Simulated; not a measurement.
## SnSeS: what changed settings do

The reference input for the program (plane-wave DFT with PAW):

```yaml
crystal:
  lattice:
    - [3.76020271, 0.0, 0.0]
    - [-1.880101355, 3.2564310702, 0.0]
    - [0.0, 0.0, 6.36402501]
  atoms:
    - { symbol: Sn, position: [0.33333333, 0.66666667, 0.00764606] }
    - { symbol: Se, position: [0.0, 0.0, 0.7577104] }
    - { symbol: S, position: [0.66666667, 0.33333333, 0.23464454] }
basis:
  ecutwfc: 420
kpoints:
  mp_grid: { grid: [6, 6, 2] }
hamiltonian:
  xc: pbe
scf:
  occupations: { method: gaussian, width: 0.1 }
output:
  forces: true
  stress: true
  eigenvalues: true
```

Command:

```bash
dft run input.yaml --threads 1 --pin off --max-ram 1331MiB --backend cpu --events-out ev --progress --plain --runs-dir out
```

The run converges in 6 SCF iterations on 14 irreducible k-points: pressure 1.98 GPa, largest force 0.257 eV/Å, gap on the sampled k-points 1.00 eV.

These settings were drawn at random to show what each does; none of the numbers is a converged property of the crystal. Each trial's input is given as a difference from the reference's; energies are extrapolated to zero smearing where there is one, and pressure is positive in compression.

Trial 1:

```diff
 scf:
-  occupations: { method: gaussian, width: 0.1 }
+  occupations: { method: fixed }
```

The run converges in 6 SCF iterations on 14 irreducible k-points: the reference's energy to 0.01 meV per atom, pressure 1.98 GPa, largest force 0.257 eV/Å, gap on the sampled k-points 1.00 eV.

Trial 2:

```diff
 kpoints:
-  mp_grid: { grid: [6, 6, 2] }
+  mp_grid: { grid: [3, 3, 1], shift: [0.5, 0.5, 0] }
```

The run converges in 7 SCF iterations on 4 irreducible k-points: energy 63.8 meV per atom below the reference, pressure 1.12 GPa, largest force 0.411 eV/Å, gap on the sampled k-points 1.26 eV. It warns that the mesh lowers the symmetry.

Trial 3:

```diff
 kpoints:
-  mp_grid: { grid: [6, 6, 2] }
+  mp_grid: { grid: [1, 4, 1] }
 scf:
-  occupations: { method: gaussian, width: 0.1 }
+  occupations: { method: tetrahedron_uncorrected }
```

The run converges in 8 SCF iterations on 3 irreducible k-points: energy 1.49 eV per atom above the reference, pressure 12.44 GPa, largest force 0.469 eV/Å, gap on the sampled k-points 1.07 eV. It warns that the printed bands weren't solved further after the SCF; that the mesh lowers the symmetry.

Trial 4:

```diff
 crystal:
   atoms:
-    - { symbol: Se, position: [0.0, 0.0, 0.7577104] }
+    - { symbol: se, position: [0.0, 0.0, 0.75771] }
 scf:
+  max_iter: 79
```

The program refuses the input:

```text
Error: YAML parse error: error: line 8 column 17: `se` is not an element symbol (H … Og, case-exact)
```

Trial 5 (strained):

```diff
 crystal:
   lattice:
-    - [3.76020271, 0.0, 0.0]
-    - [-1.880101355, 3.2564310702, 0.0]
-    - [0.0, 0.0, 6.36402501]
+    - [3.7870361018, 0.0162232726, -0.0452688831]
+    - [-1.8794682847, 3.2423753226, 0.0521579623]
+    - [-0.0766161631, 0.0576976513, 6.4210283449]
 basis:
-  ecutwfc: 420
+  ecutwfc: 150
 kpoints:
-  mp_grid: { grid: [6, 6, 2] }
+  mp_grid: { kspacing: 1.4 }
 scf:
-  occupations: { method: gaussian, width: 0.1 }
+  occupations: { method: tetrahedron }
+  mixing: { algorithm: msr1, preconditioner: kerker }
+  eigensolver: { kind: davidson, full_accuracy: true }
+  max_iter: 300
```

The run converges in 10 SCF iterations on 4 irreducible k-points: energy 19.53 eV per atom above the reference, pressure 6.25 GPa (unreliable at so low a cutoff), largest force 1.427 eV/Å (unreliable too), gap on the sampled k-points 0.58 eV. It warns that the printed bands weren't solved further after the SCF; that the cutoff lies under the recommended one, 420 eV for these potentials; that forces and stress under tetrahedra may miss the energy's slope.

Trial 6:

```diff
 hamiltonian:
-  xc: pbe
+  xc: blyp
 scf:
-  occupations: { method: gaussian, width: 0.1 }
+  occupations: { method: fixed }
```

The run converges in 7 SCF iterations on 14 irreducible k-points: pressure 5.75 GPa, largest force 0.558 eV/Å, gap on the sampled k-points 0.95 eV. Forces of BLYP on these PAW sets can be off by 10 %.

Trial 7:

```diff
 basis:
-  ecutwfc: 420
+  ecutwfc: "10 Ha"
 scf:
-  occupations: { method: gaussian, width: 0.1 }
+  occupations: { method: fermi_dirac, width: "0.02 Ry" }
+  convergence: { dr2_threshold: "1e-12 eV" }
```

The run converges in 11 SCF iterations on 14 irreducible k-points: energy 127 meV per atom above the reference, pressure 2.57 GPa, largest force 0.403 eV/Å. It warns that the cutoff lies under the recommended one, 420 eV for these potentials.

Trial 8:

```diff
 basis:
-  ecutwfc: 420
+  ecutwfc: 270
 kpoints:
-  mp_grid: { grid: [6, 6, 2] }
+  mp_grid: { grid: [3, 3, 1] }
 hamiltonian:
-  xc: pbe
+  xc: pw92
 scf:
-  occupations: { method: gaussian, width: 0.1 }
+  occupations: { method: tetrahedron_uncorrected }
+  max_iter: 30
+  convergence: { dr2_threshold: "1e-8 eV" }
+md:
+  timestep: -1.0
+  n_steps: 4
+  ensemble: nvt_nose_hoover
+  temperature: 1200
+  initial_velocities: maxwell_boltzmann
+  seed: 2
```

The program refuses the input:

```text
Error: invalid value for `md.timestep`: must be finite and > 0; got -1 fs
```

Next try, with these keys changed back:

```diff
-md:
-  timestep: -1.0
-  n_steps: 4
-  ensemble: nvt_nose_hoover
-  temperature: 1200
-  initial_velocities: maxwell_boltzmann
-  seed: 2
```

The run converges in 8 SCF iterations on 3 irreducible k-points: pressure -1.27 GPa, largest force 0.071 eV/Å, gap on the sampled k-points 1.13 eV. It warns that the printed bands weren't solved further after the SCF; that the cutoff lies under the recommended one, 420 eV for these potentials; that the SCF threshold is loose for the stress.

Trial 9:

```diff
 basis:
-  ecutwfc: 420
+  ecutwfc: 350
+  ecutrho_ratio: 5
 hamiltonian:
-  xc: pbe
+  xc: revpbe
 scf:
-  occupations: { method: gaussian, width: 0.1 }
+  occupations: { method: fixed }
```

The run converges in 7 SCF iterations on 14 irreducible k-points: pressure 3.29 GPa, largest force 0.301 eV/Å, gap on the sampled k-points 1.05 eV. It warns that the cutoff lies under the recommended one, 420 eV for these potentials. Forces of revPBE on these PAW sets can be off by 10 %.

Trial 10:

```diff
 basis:
-  ecutwfc: 420
+  ecutwfc: 400
 kpoints:
-  mp_grid: { grid: [6, 6, 2] }
+  mp_grid: { grid: [3, 3, 1] }
 hamiltonian:
+  hubbard: { sites: [{ species: Se, l: p, u_eff: 1.5 }] }
```

The run converges in 8 SCF iterations on 3 irreducible k-points: pressure 2.48 GPa, largest force 0.164 eV/Å, gap on the sampled k-points 1.44 eV. It warns that the cutoff lies under the recommended one, 420 eV for these potentials. Under a U the state reached may not be the lowest.

Trial 11:

```diff
 kpoints:
-  mp_grid: { grid: [6, 6, 2] }
+  mp_grid: { grid: [3, 3, 1], shift: [0.25, 0.25, 0.25] }
```

The run converges in 7 SCF iterations on 9 irreducible k-points: energy 39.7 meV per atom below the reference, pressure 1.60 GPa, largest force 0.318 eV/Å, gap on the sampled k-points 1.47 eV. It warns that the mesh lowers the symmetry.

Trial 12:

```diff
 scf:
+  max_iter: 30
+  convergence: { dr2_threshold: "1e-10 eV" }
 output:
-  stress: true
+  stress: false
```

The run converges in 9 SCF iterations on 14 irreducible k-points: the reference's energy to 0.01 meV per atom, largest force 0.257 eV/Å, gap on the sampled k-points 1.00 eV.

Time and hardware: 12 of the runs behind this (inputs of 3 atoms) took 4.5 to 10 s of wall time each (median 7.3 s), on one thread (processor not recorded). For example: revPBE single point, 6.5 s; PBE single point (8 runs), 5.2 to 10 s each; BLYP single point, 9.4 s; PBE+U single point, 9.7 s. This isn't a like-for-like benchmark. The program was a development build.
